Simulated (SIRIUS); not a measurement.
# NbB2 (P6/mmm) in SIRIUS: convergence with k mesh, part 3 of 3

SIRIUS 7.12.0.

### 7 With k mesh 10 × 10 × 8

File sirius.json:

```json
{
  "control": {
    "processing_unit": "cpu",
    "std_evp_solver_name": "lapack",
    "gen_evp_solver_name": "lapack",
    "verbosity": 2,
    "print_forces": true,
    "ortho_rf": true,
    "use_second_variation": true,
    "rmt_max": 3.0,
    "num_bands_to_print": 22,
    "save_wf": true
  },
  "parameters": {
    "electronic_structure_method": "full_potential_lapwlo",
    "xc_functionals": ["XC_GGA_X_PBE", "XC_GGA_C_PBE"],
    "core_relativity": "dirac",
    "valence_relativity": "iora",
    "num_fv_states": 22,
    "smearing": "fermi_dirac",
    "smearing_width": 0.0018374661,
    "pw_cutoff": 20,
    "gk_cutoff": 3.94,
    "lmax_apw": 11,
    "lmax_rho": 8,
    "lmax_pot": 8,
    "num_mag_dims": 0,
    "auto_rmt": 0,
    "ngridk": [10, 10, 8],
    "shiftk": [0, 0, 0],
    "num_dft_iter": 80,
    "energy_tol": 1e-07,
    "density_tol": 1e-05,
    "use_symmetry": true
  },
  "settings": {"tol_ne": 1e-10},
  "iterative_solver": {"type": "exact"},
  "mixer": {"type": "anderson", "beta": 0.5, "max_history": 8},
  "unit_cell": {
    "lattice_vectors": [[5.8316948206, 0.0, 0.0], [-2.9158474103, 5.0503958618, 0.0], [0.0, 0.0, 6.247434568]],
    "atom_types": ["B", "Nb"],
    "atom_files": {"B": "B.json", "Nb": "Nb.json"},
    "atoms": {"B": [[0.6666666667, 0.3333333333, 0.5], [0.3333333333, 0.6666666667, 0.5]], "Nb": [[0.0, 0.0, 0.0]]}
  }
}
```

File B.json:

```json
{
  "name": "boron",
  "symbol": "B",
  "number": 5,
  "mass": 10.811,
  "rmin": 1e-06,
  "rmt": 1.65,
  "nrmt": 800,
  "rinf": 17.81,
  "core": "",
  "valence": [
    {"basis": [{"enu": 0.31, "dme": 0, "n": 0, "auto": 0}, {"enu": 0.31, "dme": 1, "n": 0, "auto": 0}]},
    {"l": 0, "n": 1, "basis": [{"enu": 0.3559, "dme": 0, "n": 0, "auto": 0}]},
    {"l": 1, "n": 2, "basis": [{"enu": 0.41, "dme": 0, "n": 0, "auto": 0}]},
    {"l": 2, "n": 3, "basis": [{"enu": 0.41, "dme": 0, "n": 0, "auto": 0}]},
    {"l": 3, "n": 4, "basis": [{"enu": 0.41, "dme": 0, "n": 0, "auto": 0}]}
  ],
  "lo": [
    {
      "l": 0,
      "basis": [{"enu": 0.3559, "dme": 0, "n": 0, "auto": 0}, {"enu": 0.3559, "dme": 1, "n": 0, "auto": 0}]
    },
    {
      "l": 0,
      "basis": [{"enu": 0.3559, "dme": 1, "n": 0, "auto": 0}, {"enu": 0.3559, "dme": 2, "n": 0, "auto": 0}]
    },
    {
      "l": 0,
      "basis": [{"enu": -6.0164, "dme": 0, "n": 1, "auto": 1}, {"enu": -6.0164, "dme": 1, "n": 1, "auto": 1}]
    },
    {
      "l": 0,
      "basis": [{"enu": 0.3559, "dme": 0, "n": 0, "auto": 0}, {"enu": 4.7636, "dme": 0, "n": 0, "auto": 0}]
    },
    {"l": 1, "basis": [{"enu": 0.41, "dme": 0, "n": 0, "auto": 0}, {"enu": 0.41, "dme": 1, "n": 0, "auto": 0}]},
    {"l": 1, "basis": [{"enu": 0.41, "dme": 1, "n": 0, "auto": 0}, {"enu": 0.41, "dme": 2, "n": 0, "auto": 0}]},
    {"l": 1, "basis": [{"enu": 0.41, "dme": 0, "n": 0, "auto": 0}, {"enu": 5.4789, "dme": 0, "n": 0, "auto": 0}]},
    {"l": 2, "basis": [{"enu": 0.41, "dme": 0, "n": 0, "auto": 0}, {"enu": 0.41, "dme": 1, "n": 0, "auto": 0}]},
    {"l": 2, "basis": [{"enu": 0.41, "dme": 1, "n": 0, "auto": 0}, {"enu": 0.41, "dme": 2, "n": 0, "auto": 0}]},
    {"l": 2, "basis": [{"enu": 0.41, "dme": 0, "n": 0, "auto": 0}, {"enu": 6.14, "dme": 0, "n": 0, "auto": 0}]},
    {"l": 3, "basis": [{"enu": 0.41, "dme": 0, "n": 0, "auto": 0}, {"enu": 0.41, "dme": 1, "n": 0, "auto": 0}]}
  ],
  "free_atom": [... radial grid and density of the free atom, the start of the SCF ...]
}
```

File Nb.json:

```json
{
  "name": "niobium",
  "symbol": "Nb",
  "number": 41,
  "mass": 92.90638,
  "rmin": 1e-06,
  "rmt": 2.41,
  "nrmt": 800,
  "rinf": 17.91,
  "core": "1s2s2p3s3p3d",
  "valence": [
    {"basis": [{"enu": 0.31, "dme": 0, "n": 0, "auto": 0}, {"enu": 0.31, "dme": 1, "n": 0, "auto": 0}]},
    {"l": 0, "n": 1, "basis": [{"enu": 0.41, "dme": 0, "n": 0, "auto": 0}]},
    {"l": 1, "n": 2, "basis": [{"enu": 0.41, "dme": 0, "n": 0, "auto": 0}]},
    {"l": 2, "n": 3, "basis": [{"enu": 0.41, "dme": 0, "n": 0, "auto": 0}]},
    {"l": 3, "n": 4, "basis": [{"enu": 0.41, "dme": 0, "n": 0, "auto": 0}]}
  ],
  "lo": [
    {"l": 0, "basis": [{"enu": 0.41, "dme": 0, "n": 0, "auto": 0}, {"enu": 0.41, "dme": 1, "n": 0, "auto": 0}]},
    {
      "l": 0,
      "basis": [{"enu": -1.6146, "dme": 0, "n": 4, "auto": 1}, {"enu": -1.6146, "dme": 1, "n": 4, "auto": 1}]
    },
    {
      "l": 0,
      "basis": [{"enu": -1.6146, "dme": 1, "n": 4, "auto": 1}, {"enu": 0.41, "dme": 0, "n": 0, "auto": 0}]
    },
    {"l": 0, "basis": [{"enu": 0.41, "dme": 0, "n": 0, "auto": 0}, {"enu": 3.1648, "dme": 0, "n": 0, "auto": 0}]},
    {"l": 1, "basis": [{"enu": 0.41, "dme": 0, "n": 0, "auto": 0}, {"enu": 0.41, "dme": 1, "n": 0, "auto": 0}]},
    {
      "l": 1,
      "basis": [{"enu": -0.7422, "dme": 0, "n": 4, "auto": 1}, {"enu": -0.7422, "dme": 1, "n": 4, "auto": 1}]
    },
    {
      "l": 1,
      "basis": [{"enu": -0.7422, "dme": 1, "n": 4, "auto": 1}, {"enu": 0.41, "dme": 0, "n": 0, "auto": 0}]
    },
    {"l": 1, "basis": [{"enu": 0.41, "dme": 0, "n": 0, "auto": 0}, {"enu": 3.578, "dme": 0, "n": 0, "auto": 0}]},
    {"l": 2, "basis": [{"enu": 0.41, "dme": 0, "n": 0, "auto": 0}, {"enu": 0.41, "dme": 1, "n": 0, "auto": 0}]},
    {"l": 2, "basis": [{"enu": 0.41, "dme": 1, "n": 0, "auto": 0}, {"enu": 0.41, "dme": 2, "n": 0, "auto": 0}]},
    {"l": 2, "basis": [{"enu": 0.41, "dme": 0, "n": 0, "auto": 0}, {"enu": 3.0959, "dme": 0, "n": 0, "auto": 0}]},
    {"l": 3, "basis": [{"enu": 0.41, "dme": 0, "n": 0, "auto": 0}, {"enu": 0.41, "dme": 1, "n": 0, "auto": 0}]},
    {"l": 3, "basis": [{"enu": 0.41, "dme": 0, "n": 0, "auto": 0}, {"enu": 3.4058, "dme": 0, "n": 0, "auto": 0}]}
  ],
  "free_atom": [... radial grid and density of the free atom, the start of the SCF ...]
}
```

File sirius_start.json:

```json
{
  "control": {
    "processing_unit": "cpu",
    "std_evp_solver_name": "lapack",
    "gen_evp_solver_name": "lapack",
    "verbosity": 1,
    "print_forces": false,
    "ortho_rf": true,
    "use_second_variation": true,
    "rmt_max": 3.0,
    "num_bands_to_print": 22,
    "save_wf": false
  },
  "parameters": {
    "electronic_structure_method": "full_potential_lapwlo",
    "xc_functionals": ["XC_LDA_X", "XC_LDA_C_PW"],
    "core_relativity": "dirac",
    "valence_relativity": "iora",
    "num_fv_states": 22,
    "smearing": "fermi_dirac",
    "smearing_width": 0.0055123983,
    "pw_cutoff": 20,
    "gk_cutoff": 3.15,
    "lmax_apw": 11,
    "lmax_rho": 8,
    "lmax_pot": 8,
    "num_mag_dims": 0,
    "auto_rmt": 0,
    "ngridk": [4, 4, 3],
    "shiftk": [0, 0, 0],
    "num_dft_iter": 30,
    "energy_tol": 0.01,
    "density_tol": 0.05,
    "use_symmetry": true
  },
  "settings": {"tol_ne": 1e-10},
  "iterative_solver": {"type": "exact"},
  "mixer": {"type": "anderson", "beta": 0.5, "max_history": 8},
  "unit_cell": {
    "lattice_vectors": [[5.8316948206, 0.0, 0.0], [-2.9158474103, 5.0503958618, 0.0], [0.0, 0.0, 6.247434568]],
    "atom_types": ["B", "Nb"],
    "atom_files": {"B": "B.json", "Nb": "Nb.json"},
    "atoms": {"B": [[0.6666666667, 0.3333333333, 0.5], [0.3333333333, 0.6666666667, 0.5]], "Nb": [[0.0, 0.0, 0.0]]}
  }
}
```

On the command line:

```
> OMP_NUM_THREADS=1 sirius.scf --input=sirius_start.json --output=start.json
> OMP_NUM_THREADS=1 sirius.scf --input=sirius.json --output=output.json --task=1
```

It took 90 s on 1 thread of Arm Neoverse V1, shared host; peak memory 0.57 GiB.

Results (log left out):

```
Free energy                                       : -105314.9625 eV
Band gap on the k mesh                            : none (metal or under the smearing width)
All electrons inside the program's atomic spheres : Nb 38.90; B 3.75 (radii B 1.65, Nb 2.41 bohr)
```

### 8 With k mesh 12 × 12 × 10

sirius.json, as its differences from that of step 7:

```diff
@@ -28,3 +28,3 @@
     "auto_rmt": 0,
-    "ngridk": [10, 10, 8],
+    "ngridk": [12, 12, 10],
     "shiftk": [0, 0, 0],
```

File B.json:

```json
{
  "name": "boron",
  "symbol": "B",
  "number": 5,
  "mass": 10.811,
  "rmin": 1e-06,
  "rmt": 1.65,
  "nrmt": 800,
  "rinf": 17.81,
  "core": "",
  "valence": [
    {"basis": [{"enu": 0.3, "dme": 0, "n": 0, "auto": 0}, {"enu": 0.3, "dme": 1, "n": 0, "auto": 0}]},
    {"l": 0, "n": 1, "basis": [{"enu": 0.3459, "dme": 0, "n": 0, "auto": 0}]},
    {"l": 1, "n": 2, "basis": [{"enu": 0.4, "dme": 0, "n": 0, "auto": 0}]},
    {"l": 2, "n": 3, "basis": [{"enu": 0.4, "dme": 0, "n": 0, "auto": 0}]},
    {"l": 3, "n": 4, "basis": [{"enu": 0.4, "dme": 0, "n": 0, "auto": 0}]}
  ],
  "lo": [
    {
      "l": 0,
      "basis": [{"enu": 0.3459, "dme": 0, "n": 0, "auto": 0}, {"enu": 0.3459, "dme": 1, "n": 0, "auto": 0}]
    },
    {
      "l": 0,
      "basis": [{"enu": 0.3459, "dme": 1, "n": 0, "auto": 0}, {"enu": 0.3459, "dme": 2, "n": 0, "auto": 0}]
    },
    {
      "l": 0,
      "basis": [{"enu": -6.0264, "dme": 0, "n": 1, "auto": 1}, {"enu": -6.0264, "dme": 1, "n": 1, "auto": 1}]
    },
    {
      "l": 0,
      "basis": [{"enu": 0.3459, "dme": 0, "n": 0, "auto": 0}, {"enu": 4.7536, "dme": 0, "n": 0, "auto": 0}]
    },
    {"l": 1, "basis": [{"enu": 0.4, "dme": 0, "n": 0, "auto": 0}, {"enu": 0.4, "dme": 1, "n": 0, "auto": 0}]},
    {"l": 1, "basis": [{"enu": 0.4, "dme": 1, "n": 0, "auto": 0}, {"enu": 0.4, "dme": 2, "n": 0, "auto": 0}]},
    {"l": 1, "basis": [{"enu": 0.4, "dme": 0, "n": 0, "auto": 0}, {"enu": 5.4689, "dme": 0, "n": 0, "auto": 0}]},
    {"l": 2, "basis": [{"enu": 0.4, "dme": 0, "n": 0, "auto": 0}, {"enu": 0.4, "dme": 1, "n": 0, "auto": 0}]},
    {"l": 2, "basis": [{"enu": 0.4, "dme": 1, "n": 0, "auto": 0}, {"enu": 0.4, "dme": 2, "n": 0, "auto": 0}]},
    {"l": 2, "basis": [{"enu": 0.4, "dme": 0, "n": 0, "auto": 0}, {"enu": 6.13, "dme": 0, "n": 0, "auto": 0}]},
    {"l": 3, "basis": [{"enu": 0.4, "dme": 0, "n": 0, "auto": 0}, {"enu": 0.4, "dme": 1, "n": 0, "auto": 0}]}
  ],
  "free_atom": [... radial grid and density of the free atom, the start of the SCF ...]
}
```

File Nb.json:

```json
{
  "name": "niobium",
  "symbol": "Nb",
  "number": 41,
  "mass": 92.90638,
  "rmin": 1e-06,
  "rmt": 2.41,
  "nrmt": 800,
  "rinf": 17.91,
  "core": "1s2s2p3s3p3d",
  "valence": [
    {"basis": [{"enu": 0.3, "dme": 0, "n": 0, "auto": 0}, {"enu": 0.3, "dme": 1, "n": 0, "auto": 0}]},
    {"l": 0, "n": 1, "basis": [{"enu": 0.4, "dme": 0, "n": 0, "auto": 0}]},
    {"l": 1, "n": 2, "basis": [{"enu": 0.4, "dme": 0, "n": 0, "auto": 0}]},
    {"l": 2, "n": 3, "basis": [{"enu": 0.4, "dme": 0, "n": 0, "auto": 0}]},
    {"l": 3, "n": 4, "basis": [{"enu": 0.4, "dme": 0, "n": 0, "auto": 0}]}
  ],
  "lo": [
    {"l": 0, "basis": [{"enu": 0.4, "dme": 0, "n": 0, "auto": 0}, {"enu": 0.4, "dme": 1, "n": 0, "auto": 0}]},
    {
      "l": 0,
      "basis": [{"enu": -1.6246, "dme": 0, "n": 4, "auto": 1}, {"enu": -1.6246, "dme": 1, "n": 4, "auto": 1}]
    },
    {"l": 0, "basis": [{"enu": -1.6246, "dme": 1, "n": 4, "auto": 1}, {"enu": 0.4, "dme": 0, "n": 0, "auto": 0}]},
    {"l": 0, "basis": [{"enu": 0.4, "dme": 0, "n": 0, "auto": 0}, {"enu": 3.1548, "dme": 0, "n": 0, "auto": 0}]},
    {"l": 1, "basis": [{"enu": 0.4, "dme": 0, "n": 0, "auto": 0}, {"enu": 0.4, "dme": 1, "n": 0, "auto": 0}]},
    {
      "l": 1,
      "basis": [{"enu": -0.7522, "dme": 0, "n": 4, "auto": 1}, {"enu": -0.7522, "dme": 1, "n": 4, "auto": 1}]
    },
    {"l": 1, "basis": [{"enu": -0.7522, "dme": 1, "n": 4, "auto": 1}, {"enu": 0.4, "dme": 0, "n": 0, "auto": 0}]},
    {"l": 1, "basis": [{"enu": 0.4, "dme": 0, "n": 0, "auto": 0}, {"enu": 3.568, "dme": 0, "n": 0, "auto": 0}]},
    {"l": 2, "basis": [{"enu": 0.4, "dme": 0, "n": 0, "auto": 0}, {"enu": 0.4, "dme": 1, "n": 0, "auto": 0}]},
    {"l": 2, "basis": [{"enu": 0.4, "dme": 1, "n": 0, "auto": 0}, {"enu": 0.4, "dme": 2, "n": 0, "auto": 0}]},
    {"l": 2, "basis": [{"enu": 0.4, "dme": 0, "n": 0, "auto": 0}, {"enu": 3.0859, "dme": 0, "n": 0, "auto": 0}]},
    {"l": 3, "basis": [{"enu": 0.4, "dme": 0, "n": 0, "auto": 0}, {"enu": 0.4, "dme": 1, "n": 0, "auto": 0}]},
    {"l": 3, "basis": [{"enu": 0.4, "dme": 0, "n": 0, "auto": 0}, {"enu": 3.3958, "dme": 0, "n": 0, "auto": 0}]}
  ],
  "free_atom": [... radial grid and density of the free atom, the start of the SCF ...]
}
```

sirius_start.json, as its differences from that of step 7:

```diff
@@ -28,3 +28,3 @@
     "auto_rmt": 0,
-    "ngridk": [4, 4, 3],
+    "ngridk": [5, 5, 4],
     "shiftk": [0, 0, 0],
```

On the command line:

```
> OMP_NUM_THREADS=1 sirius.scf --input=sirius_start.json --output=start.json
> OMP_NUM_THREADS=1 sirius.scf --input=sirius.json --output=output.json --task=1
```

It took 2.2 min on 1 thread of Arm Neoverse V1, shared host; peak memory 0.7 GiB.

The run converged. Its results:

| Property | Result |
| --- | --- |
| Free energy | -105314.9660 eV |
| Band gap on the k mesh | none (metal or under the smearing width) |
| All electrons inside the program's atomic spheres | Nb 38.91; B 3.75 (radii B 1.65, Nb 2.41 bohr) |

### 9 Result

```
      k mesh  energy less the tightest run, at zero smearing (meV/atom)  SCF cycles  CPU time (s)  peak memory (GiB)
   2 × 2 × 2                                                     158.11           8            36               0.38
   3 × 3 × 2                                                     128.85           8            38               0.38
   4 × 4 × 3                                                      70.07          10            43               0.39
   6 × 6 × 5                                                      19.69           8            52               0.43
   8 × 8 × 6                                                       9.05           8            71               0.48
 10 × 10 × 8                                                       1.34           7            90               0.57
12 × 12 × 10                                                       0.00           7           130                0.7
```

Not settled before the last step: the energy (to 1 meV/atom). Meshes of other sizes hit other points, so gaps and Fermi surfaces needn't settle smoothly. The tightest run that finished is the yardstick and may itself not be fully converged.
